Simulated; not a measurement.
## AlGaN2: opening a crack plane

AlGaN2, P3m1, a = 3.119 Å, c = 5.052 Å. The structure is a Materials Project entry; whether it is the stable form wasn't checked. The program: LDA, PAW, 420 eV, Γ-centred 4×8×3 mesh on 16 atoms, Gaussian smearing 0.05 eV; no spin polarisation. One cut on (101) per cell of 16 atoms is opened rigidly by x, between planes of Al and Ga that stand 0.39 Å apart; y is the energy per area (17.871 Å², 1 eV/Å² = 16.02 J/m²).

```
x (Å) y (J/m²)
 0.00     0.000
 0.25     0.535
 0.50     1.655
 0.75         ?
 1.00     4.078
 1.50     5.856
 2.00     6.863
 3.00     7.526
 4.50     7.697
 6.00     7.725
```

**Question.** Fit the universal binding curve y = W[1 − (1 + x/l) e^(−x/l)] to the other rows, give the peak stress, and predict the missing value.

**Answer.** Least squares gives W = 7.76 J/m² and l = 0.560 Å. The stress dy/dx peaks at x = l with W/(e l) = 51.0 GPa, for rigid faces. At x = 0.75: x/l = 1.339, y = 3.003 J/m². The run gave 2.909 J/m², so the fit is 0.094 J/m² too high, within twice the rms miss on the fitted rows (0.060 J/m²).

Cost: 12 runs of about 25 core-minutes in all, on Intel Xeon Processor @ 2.50GHz (Skylake/Cascade Lake) (shared hosts).